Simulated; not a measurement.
CdAg: energy along a strain

CdAg, Pm-3m, a = 3.330 Å (as given, not relaxed at this level: 4.3 GPa). The structure is a COD entry; whether it is the stable form wasn't checked. The program: PBE, PAW, 420 eV, Γ-centred 14×14×14 mesh on 2 atoms, Gaussian smearing 0.15 eV; no spin polarisation. Cell vectors (Å): 3.330 0.000 0.000; 0.000 3.330 0.000; 0.000 0.000 3.330. The cell is strained by x per cent times the pattern (0 0 1 0 0 0) in the order xx yy zz yz xz xy (engineering shears), with fractional coordinates held. y is the free energy over the start, V0 = 18.463 Å³/atom.

```tsv
x (%)	y (meV/atom)
-2.00	?
-1.50	8.81
-1.00	5.54
-0.50	2.61
0.00	0.00
0.50	-2.31
1.00	-4.35
1.50	-6.13
1.75	-6.94
2.00	-7.68
```

Fit y = c1 x + c2 x² + c3 x³ to the other rows, get the stiffness along the pattern, and predict the missing energy.

Least squares on the rows shown. y = −4.916 x + 0.5951 x² − 0.02896 x³. The clamped-ion stiffness p·C·p = 2 × 5.951 eV × 160.2 / 18.463 Å³ = 103 GPa, which is C33 in these axes (C11 of the cubic crystal) (second derivative at the start, which stands under stress). At x = -2.00 the fit asked for gives 12.44 meV/atom. The run gave 12.43 meV/atom, so the fit is 0.01 meV/atom too high, a small miss on the scale of the series.

Timing: 10 of the runs behind this (PBE single point; inputs of 2 atoms) took 2 to 4.4 s of wall time each (median 4.4 s), on one thread (processor not recorded). The program was a development build.
